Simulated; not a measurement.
**ZnCdS2: a tetragonal deformation path**

The task here is to estimate one member of a computed series from the others.

Method: DFT PBEsol, scalar-relativistic, plane waves, PAW.

**The structure to begin with**

Symmetry: P-4m2, No. 115, tetragonal system. The conventional cell has a = 3.954 Å, b = 3.954 Å, c = 5.719 Å, α = 90.00°, β = 90.00°, γ = 90.00°. Zn (site symmetry -4m2) has 4 S at 2.35 Å as nearest neighbours. Cd (site symmetry -4m2) is surrounded by 4 S at 2.53 Å. S (site symmetry 2mm) has 2 Zn at 2.35 Å and 2 Cd at 2.53 Å as nearest neighbours.

Structure file:

```cif
data_structure
_symmetry_space_group_name_H-M 'P 1'
_symmetry_Int_Tables_number 1
_cell_length_a 3.9544
_cell_length_b 3.9544
_cell_length_c 5.7191
_cell_angle_alpha 90.000
_cell_angle_beta 90.000
_cell_angle_gamma 90.000
_cell_volume 89.43
loop_
_atom_site_label
_atom_site_type_symbol
_atom_site_fract_x
_atom_site_fract_y
_atom_site_fract_z
_atom_site_occupancy
Zn1 Zn 0.00000 0.00000 0.50000 1
Cd1 Cd 0.50000 0.50000 0.00000 1
S1 S 0.50000 0.00000 0.27642 1
S2 S 0.00000 0.50000 0.72358 1
```

It goes back to an entry of the Materials Project, which need not be the stable form.

The cell is taken as given, not relaxed at this level.

The first run:

At fixed volume and fractional coordinates, lengths along (0.000, 0.000, 1.000) are scaled against those across it; ρ is that ratio over its starting value.

Contents of input.yaml:

```yaml
crystal:
  lattice:
    - [4.1744820472, 0.0, 0.0]
    - [0.0, 4.1744820472, 0.0]
    - [0.0, 0.0, 5.1318614577]
  atoms:
    - { symbol: Zn, position: [0.0, 0.0, 0.5] }
    - { symbol: Cd, position: [0.5, 0.5, 0.0] }
    - { symbol: S, position: [0.5, 0.0, 0.27642094] }
    - { symbol: S, position: [0.0, 0.5, 0.72357906] }
basis:
  ecutwfc: 420
kpoints:
  mp_grid: { grid: [8, 8, 6] }
hamiltonian:
  xc: pbesol
scf:
  occupations: { method: gaussian, width: 0.05 }
output:
  forces: true
  stress: true
  eigenvalues: true
```

Among the steps run: Point ρ = 0.850; ρ = 1.200; At ρ = 0.920; Point ρ = 1.100.

One table of the session follows, with a row left open; its other results are not shown here.

The scan, with free energies counted from the undisturbed cell:

```
    ρ  ΔE (meV/atom)  pressure (GPa)  gap on the mesh (eV)
0.850           28.3            -2.1                  1.24
0.920              ?               ?                     ?
1.000            0.0            -1.7                  1.29
1.100           17.5            -2.0                  1.12
1.200           67.0            -2.7                  0.82
```

**Question.** Estimate the row for ρ = 0.920.

Worked estimate for «ΔE (meV/atom)». A straight line through the neighbours (0.850, 28.3) and (1.000, 0.0) gives 28.3 + (0.0 − 28.3) × (0.920 − 0.850) / (1.000 − 0.850) = 15.1; a parabola fitted to 3 rows on both sides gives 6.9.

As computed: ΔE (meV/atom): 7.4; pressure (GPa): -1.7; gap on the mesh (eV): 1.35. In «ΔE (meV/atom)» the line misses by +7.7 and the parabola by -0.5.

Time and hardware: 4 of the runs behind this (PBEsol single point; inputs of 4 atoms) needed 12 s of wall time each, on one thread (processor not recorded). The program was a development build.
